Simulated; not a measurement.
NaBi under changes of volume

One of the cells (28.218 Å³/atom); the others are scaled copies at fixed shape and fractional positions:

```
CELL_PARAMETERS angstrom
3.40520 0.00000 0.00000
0.00000 3.40520 0.00000
0.00000 0.00000 4.86714
ATOMIC_POSITIONS crystal
Bi 0.00000 0.00000 0.00000
Na 0.50000 0.50000 0.50000
```

The cell is a database's computed one.

- Program: an electronic-structure code
- Functional: PBE
- Potentials or basis: all-electron LAPW, scalar-relativistic
- Cutoff: 176 eV (chosen from the basis error)
- Basis error allowed: 0.0005 eV/atom
- k mesh: 8 × 8 × 6
- Occupations: fermi-dirac, width 0.05 eV
- Spin: no spin polarisation

```csv
volume (Å³/atom),energy over the lowest point (meV/atom),pressure (GPa)
26.525,?,?
27.090,12.98,2.4
27.654,6.09,1.6
28.218,1.85,0.9
28.783,0.00,0.2
29.347,0.29,-0.3
29.911,2.51,-0.9
```

Task: What does the run at 26.525 Å³/atom give?

Result: Energy over the lowest point 22.83 meV/atom; pressure 3.2 GPa.

Worked out: A Birch-Murnaghan fit of order 3 (a polynomial in V^(-2/3)) to the other rows has its minimum at 28.98 Å³/atom with B0 = V·E''(V) = 30 GPa and B' = 4.5 at fixed shape and positions, which overstates the stiffness. It gives 22.85 meV/atom at 26.525 Å³/atom, against the run's 22.83, and -dE/dV = 3.3 GPa, against 3.2.

Energies are extrapolated to zero smearing.

Time and hardware: 7 timed runs behind this (PBE single point; inputs of 2 atoms) needed 12 to 17 s of wall time each (median 14 s), on one thread of Intel Xeon Platinum 8488C (Sapphire Rapids). Launch command: `dft run input.yaml --threads 1 --pin off --max-ram 3072MiB --backend cpu --events-out ev --progress --plain --runs-dir out`. The hosts were shared, and the program was a development build.
